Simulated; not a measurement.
La2CO5: 139La NMR of the central transition

Cell: a Materials Project structure (computed, not necessarily an observed phase).

Space group Ama2 (No. 40); a = 15.9805, b = 7.0735, c = 4.1463 Å.

```csv
site,Wyckoff,site symmetry,x,y,z
La,8c,1,0.4053,0.1664,0.4989
C,4b,m..,0.2500,0.0338,0.1013
O7,8c,1,0.3218,0.9913,0.9725
O11,8c,1,0.9431,0.1673,0.4981
O15,4b,m..,0.2500,0.1229,0.3724
```

One atom of each set is listed; the run and its k-mesh use a cell of 16 atoms with edges of 15.98, 4.10, 4.10 Å.

Level of theory: DFT, PBE, plane waves and PAW (field gradients read without the response of the frozen cores, which leaves them typically 4 to 6 % off), scalar-relativistic, 420 eV cutoff, Γ-centred 2×7×7 k-points, Fermi–Dirac smearing 0.02 eV.

139La has I = 7/2 and Q = 206.0 mb (Pyykkö 2018); at 9.4 T its Larmor frequency is ν₀ = 57.0 MHz (from the bare nuclear moment; shielding lowers the observed one by a per cent or two). Only the quadrupole interaction is simulated: positions count from each site's isotropic chemical shift, and shift anisotropy, dipolar and J coupling are left out.

Simulated pattern of one La site (static powder, Gaussian broadening 20 kHz):

(offset (kHz), height): (-361.8, 0), (-343.6, 4), (-325.5, 29), (-307.3, 42), (-289.1, 45), (-271.0, 47), (-252.8, 49), (-234.7, 52), (-216.5, 55), (-198.3, 59), (-180.2, 65), (-162.0, 74), (-143.9, 92), (-125.7, 95), (-107.5, 78), (-89.4, 70), (-71.2, 66), (-53.0, 64), (-34.9, 63), (-16.7, 63), (1.4, 61), (19.6, 53), (37.8, 55), (55.9, 62), (74.1, 78), (92.2, 100), (110.4, 66), (128.6, 48), (146.7, 42), (164.9, 27), (183.0, 4), (201.2, 0)

**Question.** Which |C_Q| and η does the pattern imply?

**Answer.** The pattern spans 501 kHz before broadening and its centre of gravity is at -73.9 kHz, which fixes P_Q; the places of the horns and steps fix η. That gives P_Q = 40.6 MHz, |C_Q| = 39.5 MHz and η = 0.42. The sign of C_Q can't be read from the pattern.

The largest force is 0.3 eV/Å, so the atoms aren't at the calculated equilibrium and relaxing them would move these values. Without spin–orbit coupling (the program notes it for La) the gradients can shift by some per cent, and by up to a factor of two, as the program warns.

Hardware: 1 thread of Intel Xeon Platinum 8488C (Sapphire Rapids) (x86_64; 16 cores open to the job, memory cap 3.0 GiB, no GPU), a shared host with a load of 0.2 a core. Wall time 57 s, CPU time 57 s, peak memory 0.75 GiB.
